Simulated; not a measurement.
BaHg:

```
Hg Ba
1.0
     4.17876    0.00000    0.00000
     0.00000    4.17876    0.00000
     0.00000    0.00000    4.17876
Hg Ba
1 1
Direct
  0.50000 0.50000 0.50000
  0.00000 0.00000 0.00000
```

The cell comes from a database or a generator and needn't be the stable form of this composition.

Base run:

* Program: an electronic-structure code
* Functional: RPBE
* Potentials or basis: all-electron LAPW, scalar-relativistic
* Cutoff: 129 eV (chosen from the basis error)
* Basis error allowed: 0.001 eV/atom
* k mesh: 7 × 7 × 7
* Occupations: gaussian, width 0.05 eV
* Spin: no spin polarisation

Its results: band gap on the k mesh none (metal or under the smearing width); pressure 1.9 GPa.

Question: The run is repeated on the same cell with these changes: functional from RPBE to PBEsol. What comes out?

Answer: Band gap on the k mesh none (metal or under the smearing width); pressure -1.5 GPa.

PBEsol binds more tightly than RPBE, so the same cell stands under less pressure.

Wall-clock times with 2 atoms in the input: PBEsol single point, 5.3 s; RPBE single point, 5.8 s. They ran on one thread of Arm Neoverse V2. This isn't a like-for-like benchmark. The hosts were shared with other jobs. The program was a development build.
